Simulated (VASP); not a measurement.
Crystal: PbAu2.

```
CELL_PARAMETERS angstrom
0.00000 3.96350 3.96350
3.96350 0.00000 3.96350
3.96350 3.96350 0.00000
ATOMIC_POSITIONS crystal
Pb 0.75000 0.75000 0.75000
Pb 0.50000 0.50000 0.50000
Au 0.12500 0.62500 0.12500
Au 0.12500 0.12500 0.62500
Au 0.62500 0.12500 0.12500
Au 0.12500 0.12500 0.12500
```

| Item | Value |
| --- | --- |
| Program | VASP 6.6.1 |
| Task | relaxation of cell and atoms |
| Functional | RPBE |
| Dispersion | D3(BJ) |
| Potentials or basis | VASP PAW PBE potentials, release 64 (Pb_d, Au) |
| Cutoff | 600 eV |
| k mesh | 6 × 6 × 6 |
| Occupations | fermi-dirac, width 0.05 eV |
| Spin | no spin polarisation |

At the start: pressure -22.6 GPa; volume 20.75 Å³/atom.

Problem. How do energy, volume and symmetry change on relaxing?

Solution. Over 5 steps the energy falls by 262.7 meV/atom and the volume is 17.63 Å³/atom (-15.1 %); space group Fd-3m (No. 227, to 0.05 Å).

The path:
```csv
step,energy change (eV),largest force (eV/Å),pressure (GPa),volume (Å³)
1,0.0000,0.0000,-22.55,124.53
2,6.6130,0.0000,130.71,78.95
3,-1.5606,0.0000,-3.11,107.35
4,-1.5739,0.0000,-1.23,106.37
5,-1.5763,0.0000,0.01,105.75
```

Final structure:
```
Pb Au
1.0
     0.00000    3.75334    3.75334
     3.75334    0.00000    3.75334
     3.75334    3.75334    0.00000
Pb Au
2 4
Cartesian
  5.6300 5.6300 5.6300
  3.7533 3.7533 3.7533
  2.8150 0.9383 2.8150
  2.8150 2.8150 0.9383
  0.9383 2.8150 2.8150
  0.9383 0.9383 0.9383
```

Caveat: the volume moved by over 15 % at a fixed basis, so the end points are rough; the PAW data sets were made with another functional, which shifts forces and pressure a little; the volume moved by -15 % from the deposited cell, more than functionals usually miss; pairwise dispersion overbinds metals, which lowers pressure and volume.

Time and hardware: the RPBE+D3(BJ) cell relaxation behind this (6 atoms in its input) took 6.6 min (wall time) on one MPI rank of Intel Xeon 6975P-C (Granite Rapids). Launch command: `mpirun -np 1 vasp_std > vasp.out`. The host was shared, so the time is rough.
